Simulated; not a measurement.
Runs of the program on Ti2O. Symmetry: P-3m1, No. 164, trigonal system. Conventional cell: a = 2.919 Å, b = 2.919 Å, c = 4.713 Å, α = 90.00°, β = 90.00°, γ = 120.00°. Ti (site symmetry 3m) has 3 O at 2.14 Å as nearest neighbours. Around O (site symmetry -3m) lie 6 Ti at 2.14 Å.

| task | level | cutoff (eV) | pressure (GPa) | V0 of scaled cells (Å³/atom) | B0 (GPa) | largest force (eV/Å) |
| --- | --- | --- | --- | --- | --- | --- |
| equation of state | r2SCAN | - | - | 12.09 | 197 | - |
| band structure | r2SCAN | 319 | (b) | - | - | 1.05 |
| equation of state | LDA | - | - | (a) | 214 | - |
| band structure | LDA | 318 | (c) | - | - | 1.45 |
| band structure | PBEsol | 319 | 4.4 | - | - | 1.33 |

Alike in all rows: potentials or basis all-electron LAPW, scalar-relativistic; no spin polarisation; cell as given; k mesh 10 × 10 × 6; smearing fermi-dirac 0.05 eV; basis error allowed 0.002 eV/atom.

Fill in the values left out.

(a) 11.50; (b) 8.9; (c) -1.7.

Caveats: forces of over 1 eV/Å show positions far from the minimum, so gaps and moduli don't describe the material at rest (some runs); the cell was scaled at fixed shape and fractional positions, which overstates the stiffness of a crystal with free parameters, most of all of layers and chains (some runs).

Wall times with 3 atoms in the input: LDA band structure, 16 s; PBEsol band structure, 16 s; r2SCAN band structure, 17 s; LDA equation of state, 87 s; r2SCAN equation of state, 95 s. They ran on 2 threads of Arm Neoverse V1. The times give a sense of scale, and aren't a controlled comparison. The hosts were shared, so the times are rough. The program was a development build.
